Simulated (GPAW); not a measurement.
# MgSi: relaxation of cell and atoms with BLYP

The system is MgSi.

```
Si Mg
1.0
     2.90839    0.00000    0.00000
     0.00000    2.90839    0.00000
     0.00000    0.00000    4.10343
Si Mg
1 1
Direct
  0.50000 0.50000 0.50000
  0.00000 0.00000 0.00000
```

The cell comes from a database or a generator and needn't be the stable form of this composition.

- Program: GPAW 26.7.0
- Task: relaxation of cell and atoms
- Functional: BLYP
- Potentials or basis: PAW data sets generated in the run's folder for this functional
- Cutoff: 800 eV
- Basis: pw
- k mesh: 9 × 9 × 7
- Occupations: fermi-dirac, width 0.05 eV
- Spin: no spin polarisation
- Eigensolver: davidson
- Maxiter: 150
- Optimizer: BFGS
- Fmax: 0.02 eV/Å
- Max steps: 60
- Convergence: density=1e-05 forces=0.0001

The relaxed volume is 18.54 Å³/atom. The relaxed cell is a = 3.066 Å, b = 3.066 Å, c = 3.944 Å, α = 90.00°, β = 90.00°, γ = 90.00° and the space group after relaxing (to 0.05 Å) is P4/mmm (No. 123). The energy gained by relaxing is 40.0 meV/atom, the ionic steps are 7 and the pressure after relaxing is 0.0 GPa. The band gap on the k mesh is none (metal or under the smearing width).

Stress tensor (GPa, compression positive):
```
 0.08  0.00  0.00
 0.00  0.08  0.00
 0.00  0.00 -0.10
```

Step by step:
| step | energy change (eV) | largest force (eV/Å) | pressure (GPa) | volume (Å³) |
| --- | --- | --- | --- | --- |
| 1 | 0.0000 | 0.0000 | 3.16 | 34.71 |
| 2 | -0.0119 | 0.0000 | 2.72 | 34.97 |
| 3 | -0.0710 | 0.0000 | -0.47 | 37.24 |
| 4 | -0.0762 | 0.0000 | -1.21 | 37.96 |
| 5 | -0.0773 | 0.0000 | -0.97 | 37.76 |
| 6 | -0.0797 | 0.0000 | -0.08 | 37.13 |
| 7 | -0.0799 | 0.0000 | 0.02 | 37.09 |

Final structure:
```cif
data_structure
_symmetry_space_group_name_H-M 'P 1'
_symmetry_Int_Tables_number 1
_cell_length_a 3.0665
_cell_length_b 3.0665
_cell_length_c 3.9442
_cell_angle_alpha 90.000
_cell_angle_beta 90.000
_cell_angle_gamma 90.000
_cell_volume 37.09
loop_
_atom_site_label
_atom_site_type_symbol
_atom_site_fract_x
_atom_site_fract_y
_atom_site_fract_z
_atom_site_occupancy
Si1 Si 0.50000 0.50000 0.50000 1
Mg1 Mg 0.00000 0.00000 0.00000 1
```

Levels at points of the mesh, in eV from the Fermi level:
| k point | band 4 | band 5 | band 6 | band 7 | band 8 | band 9 | band 10 | band 11 |
| --- | --- | --- | --- | --- | --- | --- | --- | --- |
| (0.00, 0.00, 0.00) | -43.52 | -10.54 | -1.66 | 0.46 | 3.39 | 3.39 | 5.19 | 7.07 |

It took 2.5 min on 1 thread of Arm Neoverse V1 (shared host), peak memory 0.31 GiB.

Caveat: the real-space grid changes only in steps as the cell moves.
